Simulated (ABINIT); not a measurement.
# Cr: equation of state with PBE

Crystal: Cr.

```
Cr
1.0
    -1.48445    1.48445    1.48445
     1.48445   -1.48445    1.48445
     1.48445    1.48445   -1.48445
Cr
1
Direct
  0.00000 0.00000 0.00000
```

* Program: ABINIT 10.8.3 (patched build)
* Task: equation of state
* Functional: PBE
* Potentials or basis: JTH PAW PBE v2.0
* Cutoff: 762 eV
* k mesh: 10 × 10 × 10
* Occupations: fermi-dirac, width 0.05 eV
* Spin: collinear spin, ferromagnetic start
* Starting moments: [3.0] μB
* Fine-grid cutoff: 1360.57 eV

```json
{
 "Equilibrium volume": "11.54 Å³/atom (rough: see the caveat)",
 "Bulk modulus": "250 GPa (rough)"
}
```

Energy against volume, from the lowest point:
```csv
volume (Å³/atom),energy (meV/atom)
12.299,0.00
12.561,25.98
12.823,57.76
13.084,94.72
13.346,136.27
13.608,181.91
13.870,231.13
```

It took 4 min on 1 thread of Arm Neoverse V2 (shared host), peak memory 0.15 GiB.

Caveat: pressures at fixed basis lie under the slope of the energies; the minimum lies near or beyond the end of the volumes run.
